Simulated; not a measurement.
**TlBr: convergence with k mesh**

Input of the first run (k mesh 2 × 2 × 2); the others differ in this setting and in those tied to it:

input.yaml

```yaml
crystal:
  lattice:
    - [3.98, 0.0, 0.0]
    - [0.0, 3.98, 0.0]
    - [0.0, 0.0, 3.98]
  atoms:
    - { symbol: Tl, position: [0.0, 0.0, 0.0] }
    - { symbol: Br, position: [0.5, 0.5, 0.5] }
hamiltonian:
  xc: pbe
  pseudopotentials: { kind: paw_fr }
magnetization:
  noncollinear: true
  spin_orbit: true
kpoints:
  mp_grid: { grid: [2, 2, 2] }
scf:
  occupations: { method: gaussian, width: 0.1 }
output:
  forces: true
  stress: true
  eigenvalues: true
```

Potentials or basis: built-in PAW.

Launch:

```sh
$ dft run input.yaml --threads 2 --pin off --max-ram 5632MiB --backend cpu --events-out ev --progress --plain --runs-dir out
```

Hardware: 2 threads of Intel(R) Xeon(R) Processor @ 2.50GHz (Skylake/Cascade Lake), on a shared host.

| k mesh | energy less the tightest run, at zero smearing (meV/atom) | pressure (GPa) | gap on the mesh (eV) | SCF cycles | CPU time (s) | peak memory (GiB) |
| --- | --- | --- | --- | --- | --- | --- |
| 2 × 2 × 2 | 255.57 | 4.58 | 1.051 | 7 | 3.7 | 0.38 |
| 3 × 3 × 3 | 3.77 | 0.90 | 3.206 | 7 | 3.5 | 0.38 |
| 4 × 4 × 4 | 6.58 | 1.18 | 1.234 | 7 | 5.2 | 0.41 |
| 5 × 5 × 5 | 0.05 | 1.03 | 2.179 | 7 | 5.5 | 0.41 |
| 6 × 6 × 6 | 0.35 | 1.06 | 1.244 | 7 | 9.1 | 0.44 |
| 8 × 8 × 8 | 0.03 | 1.05 | 1.245 | 7 | 15 | 0.47 |
| 9 × 9 × 9 | 0.00 | 1.05 | 1.600 | 7 | 15 | 0.47 |
| 11 × 11 × 11 | 0.00 | 1.05 | 1.493 | 7 | 23 | 0.52 |

Against the tightest run, the energy stays within 1 meV/atom from 5 × 5 × 5 on; the pressure stays within 0.1 GPa from 5 × 5 × 5 on. Not settled before the last step: the gap on the mesh (to 0.01 eV). Meshes of other sizes hit other points, so gaps and Fermi surfaces needn't settle smoothly. The tightest run that finished is the yardstick and may itself not be fully converged.

Caveat, for the tightest run too: odd divisions of the mesh miss points on the zone boundary, where band edges often lie, so the gap on the mesh can be too wide.
